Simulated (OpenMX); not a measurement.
Runs of OpenMX 3.8.5 on CuO (Tenorite). It takes space group C2/c (No. 15, monoclinic). The conventional cell has a = 4.684 Å, b = 3.423 Å, c = 5.129 Å, α = 90.00°, β = 99.54°, γ = 90.00°. Around Cu (site symmetry -1) lie 4 O at 1.95 to 1.96 Å. O (site symmetry 2) is surrounded by 4 Cu at 1.95 to 1.96 Å. 

| task | level | potentials or basis | k mesh | grid points, held for all volumes | max SCF cycles | pressure (GPa) | V0 of scaled cells (Å³/atom) | B0 (GPa) | largest force (eV/Å) |
| --- | --- | --- | --- | --- | --- | --- | --- | --- | --- |
| equation of state | PBE | OpenMX 2013 PBE set, Cu6.0H-s3p2d2, O6.0-s2p2d1, fixed grid of 36 × 36 × 70 points | 11 × 11 × 5 | 36 × 36 × 70 | - | - | 10.65 | 156 | - |
| band structure | LDA | OpenMX 2013 LDA set, Cu6.0H-s3p2d2, O6.0-s2p2d1, grid cutoff 500 Ry | 7 × 7 × 5 | - | 100 | -6.5 | - | - | 0.37 |
| equation of state | LDA | OpenMX 2013 LDA set, Cu6.0H-s3p2d2, O6.0-s2p2d1, fixed grid of 36 × 36 × 70 points | 11 × 11 × 5 | 36 × 36 × 70 | - | - | 9.78 | (b) | - |
| band structure | PBE | OpenMX 2013 PBE set, Cu6.0H-s3p2d2, O6.0-s2p2d1, grid cutoff 500 Ry | 7 × 7 × 5 | - | 100 | 8.7 | - | - | 0.17 |
| band structure | PBE | OpenMX 2013 PBE set, Cu6.0H-s3p2d2, O6.0-s2p2d1, grid cutoff 500 Ry | 11 × 11 × 5 | - | 100 | 8.7 | - | - | 0.17 |
| band structure | PBE | OpenMX 2013 PBE set, Cu6.0H-s3p2d2f1, O6.0-s3p2d2, grid cutoff 500 Ry | 11 × 11 × 5 | - | 100 | (a) | - | - | 0.18 |
| band structure | LDA | OpenMX 2013 LDA set, Cu6.0H-s3p2d2, O6.0-s2p2d1, grid cutoff 500 Ry | 11 × 11 × 5 | - | 100 | -6.5 | - | - | 0.37 |

Alike in all rows: no spin polarisation; cell as given; smearing fermi-dirac 0.05 eV.

Task: Estimate the missing entries.

Result: (a) 7.6; (b) 202.

Caveats: the basis of atomic orbitals isn't converged, which shifts pressures, moduli and gaps; the run has no spin polarisation; volumes in these bases differ from converged ones by about 1 %, for some elements by several (some runs); the cell was scaled at fixed shape and fractional positions, which overstates the stiffness of a crystal with free parameters, most of all of layers and chains (some runs).

Not every run made on this cell is shown here.

Wall times with 4 atoms in the input, where recorded: PBE band structure (3 runs), 2.5 to 18 min each; LDA band structure (2 runs), 2.6 to 6 min each. They ran on one thread of various AMD EPYC, Arm Neoverse and Intel Xeon processors. Launch command: `openmx CuO.dat -nt 1 > CuO.std`. Each time covers all that its run computed. The hosts were shared with other jobs, which can slow a run.
